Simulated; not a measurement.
# AlAsO₄: pressure against volume

AlAsO₄, I-4, a = 5.086 Å, c = 7.557 Å. The structure is a COD entry; whether it is the stable form wasn't checked. The program: r2SCAN, PAW, 500 eV, Γ-centred 6×6×6 mesh on 6 atoms, Gaussian smearing 0.02 eV; no spin polarisation. Shape and atoms are relaxed at each volume; pressure is positive in compression.

```tsv
V (Å³/atom)	P (GPa)
15.309	?
15.797	0.70
16.286	-0.01
16.774	-0.60
17.263	-1.19
```

Q: Take V0 = 16.286 Å³/atom, count pressures from its P0 = -0.01 GPa, fit the third-order Birch–Murnaghan form to the other rows, and predict the missing pressure.

A: With the Eulerian strain f = ½[(V0/V)^(2/3) − 1] and y = (P − P0)/[3f(1 + 2f)^(5/2)], the form is the line y = B0 + 1.5 B0 (B0′ − 4) f. Rows (f, y): 0.01027, 21.90; -0.00975, 21.19; -0.01905, 22.75. Means f = -0.006177, y = 21.947; Σ(Δf)² = 0.0004490, ΣΔfΔy = -0.008405; the slope is their ratio. y = 21.83 − 18.72 f GPa, so B0 = 21.8 GPa and B0′ = 4 + 2 × (-18.72)/(3 × 21.83) = 3.43. At V = 15.309, f = 0.02105, y = 21.436 and P = 1.49 GPa. The run gave 1.47 GPa, so the fit is 0.02 GPa too high, within the rms miss on the fitted rows (0.02 GPa). The form still works here, 33 % of the fitted range beyond its end.

Cost: 5 runs of about 9 core-minutes in all, on Arm Neoverse V2 (shared hosts).